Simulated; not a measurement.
## TiRh under changes of volume

One of the cells (15.116 Å³/atom); the others are scaled copies at fixed shape and fractional positions:

```
Rh Ti
1.0
     3.11520    0.00000    0.00000
     0.00000    3.11520    0.00000
     0.00000    0.00000    3.11520
Rh Ti
1 1
Direct
  0.00000 0.00000 0.00000
  0.50000 0.50000 0.50000
```

The cell comes from a database or a generator and needn't be the stable form of this composition.

| Quantity | Value |
| --- | --- |
| Program | unnamed code |
| Functional | HSE06 |
| Potentials or basis | built-in PAW |
| Cutoff | 420 eV (not typed: the program's choice for these potentials) |
| k mesh | 6 × 6 × 6 |
| Occupations | fermi-dirac, width 0.05 eV |
| Spin | no spin polarisation |

| volume (Å³/atom) | energy over the lowest point (meV/atom) | pressure (GPa) |
| --- | --- | --- |
| 14.209 | ? | ? |
| 14.511 | 0.34 | 2.3 |
| 14.813 | 0.00 | -2.1 |
| 15.116 | 7.60 | -6.0 |
| 15.418 | 22.35 | -9.5 |
| 15.720 | 43.46 | -12.7 |
| 16.023 | 70.28 | -15.5 |

**Question.** What does the run at 14.209 Å³/atom give?

**Answer.** Energy over the lowest point 9.48 meV/atom; pressure 7.2 GPa.

Worked out: A Birch-Murnaghan fit of order 3 (a polynomial in V^(-2/3)) to the other rows has its minimum at 14.67 Å³/atom with B0 = V·E''(V) = 216 GPa and B' = 4.5. It gives 9.65 meV/atom at 14.209 Å³/atom, against the run's 9.48, and -dE/dV = 7.5 GPa, against 7.2.

Energies are extrapolated to zero smearing.

Caveats: the PAW data sets come from PBE, with cores solved anew for the run's functional, which leaves a small shift of forces and pressure; the thresholds are loose for stress.

Cost: 7 timed runs behind this (HSE06 single point; inputs of 2 atoms) took 18 to 38 s of wall time each (median 24 s), on one NVIDIA H100 GPU, with 2 threads of AMD EPYC 7R13 (Zen 3). The hosts were shared, and the program was a development build.
